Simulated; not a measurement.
RbCl: convergence with basis error

RbCl:

```
Rb Cl
1.0
     3.93597    0.00000    0.00000
     0.00000    3.93597    0.00000
     0.00000    0.00000    3.93597
Rb Cl
1 1
Direct
  0.00000 0.00000 0.00000
  0.50000 0.50000 0.50000
```

Measurements of this composition are mostly on another form, of space group No. 225.

- Program: an electronic-structure code
- Task: convergence study
- Functional: PBEsol
- Potentials or basis: all-electron LAPW, scalar-relativistic
- Cutoff: 76 eV (chosen from the basis error)
- Basis error allowed: 0.03 eV/atom
- k mesh: 7 × 7 × 7
- Occupations: fermi-dirac, width 0.05 eV
- Spin: no spin polarisation

These are the settings of the first run; the series varies basis error, with any setting tied to it.

Hardware: 1 thread of Intel(R) Xeon(R) Processor @ 2.50GHz (Skylake/Cascade Lake), on a shared host.

Problem. The values tried are 0.03 eV/atom, 0.01 eV/atom, 0.003 eV/atom, 0.001 eV/atom, 0.0003 eV/atom, 0.0001 eV/atom, loosest first. From which on does the energy stay within 1 meV/atom of the tightest run that finished?

Solution. From 0.003 eV/atom on.

```
   basis error  energy less the tightest run, at zero smearing (meV/atom)  SCF cycles  CPU time (s)  peak memory (GiB)
  0.03 eV/atom                                                       6.47           8           3.4               0.23
  0.01 eV/atom                                                       2.17           8           4.1               0.23
 0.003 eV/atom                                                       0.70           8           5.7               0.25
 0.001 eV/atom                                                       0.25           8           7.7               0.26
0.0003 eV/atom                                                       0.06           8           9.5               0.29
0.0001 eV/atom                                                       0.00           8            10                0.3
```

The tightest run that finished is the yardstick and may itself not be fully converged.

The runs don't all hold the same shells in valence.
